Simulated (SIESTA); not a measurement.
Crystal: ZrO2.

```xyz
9
Lattice="5.4206 0.0000 0.0000 -1.9381 5.0684 0.0000 -1.7099 -2.4858 4.8866" Properties=species:S:1:pos:R:3 pbc="T T T"
Zr    2.7103    0.0000    0.0000
Zr    1.2618    2.8994    2.4417
Zr    0.5109   -0.3168    2.4449
O    -0.2266    3.6168    1.1261
O     4.1879   -0.5494    1.3953
O     0.0888    1.3992    3.4798
O    -2.4152    3.1320    3.4912
O     1.6838    1.1833    1.4068
O     1.9992   -1.0342    3.7605
```

The cell comes from a database or a generator and needn't be the stable form of this composition.

Base run:

```yaml
Program: SIESTA 5.4.2
Functional: PBEsol
Potentials_or_basis: PseudoDojo 0.4 standard (PBEsol files)
Basis: DZP (energy shift 0.003 Ry; two zetas on semicore shells)
Grid_cutoff: 800 Ry
Energy_shift: 0.003 Ry
k_mesh: 6 × 6 × 6
Occupations: fermi-dirac, width 0.05 eV
Spin: no spin polarisation
```

Its results: band gap on the k mesh 3.79 eV, indirect (least direct gap 4.17 eV); pressure 2.9 GPa; largest force 0.352 eV/Å.

Q: The run is repeated on the same cell with these changes: functional from PBEsol to LDA; potentials or basis from PseudoDojo 0.4 standard (PBEsol files) to PseudoDojo 0.4 standard (LDA files). What comes out?

A: Band gap on the k mesh 3.76 eV, indirect (least direct gap 4.14 eV); pressure -0.8 GPa; largest force 0.114 eV/Å.

Caveats: the basis of atomic orbitals isn't converged, which shifts pressures, moduli and gaps.

Not every run made on this cell is shown here.

Wall-clock times with 9 atoms in the input: LDA band structure, 9.6 min; PBEsol band structure, 9.7 min. They ran on one thread of Intel Xeon at 2.5 GHz (Skylake/Cascade Lake). Launch command of the longer: `siesta ZrO2.fdf > ZrO2.out 2>&1`. This isn't a like-for-like benchmark. The hosts were shared with other jobs, which can slow a run.
